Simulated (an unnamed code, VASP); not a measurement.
AlCu in VASP and in the unnamed code

```
CELL_PARAMETERS angstrom
2.99751 0.00000 0.00000
0.00000 2.99751 0.00000
0.00000 0.00000 2.99751
ATOMIC_POSITIONS crystal
Al 0.00000 0.00000 0.00000
Cu 0.50000 0.50000 0.50000
```

The cell comes from a database or a generator and needn't be the stable form of this composition.

Alike in both runs: task relaxation of cell and atoms; functional PBEsol; k mesh 7 × 7 × 7; no spin polarisation.

```csv
,VASP,unnamed code
version,VASP 6.6.1,unnamed code
potentials or method,"VASP PAW PBE potentials, release 64 (Al, Cu)","plane waves, PAW"
plane-wave cutoff (eV),600,550
occupations,"gaussian, width 0.1 eV",gaussian
valence electrons in the cell,14,22
```

|  | VASP | unnamed code | unnamed code less VASP |
| --- | --- | --- | --- |
| relaxed volume (Å³/atom) | 13.01 | 12.97 | -0.042 |
| relaxed cell length with the largest relative difference (Å) | 2.964 | 2.960 | -0.0032 |
| energy change over the relaxation (meV/atom) | -6 | -7 | -1.2 |

The two sets of potentials don't hold the same shells in valence.

Caveats: the PAW data sets were made with another functional, which shifts forces and pressure a little (VASP).

Run times:

- unnamed code: 4.2 s of wall time on 1 thread of an Arm Neoverse V1.

Each run was timed once on a host shared with other jobs, which can slow it. The unnamed code's time covers its whole relaxation, of 5 steps. The unnamed code was a development build. These times show the scale of the cost.
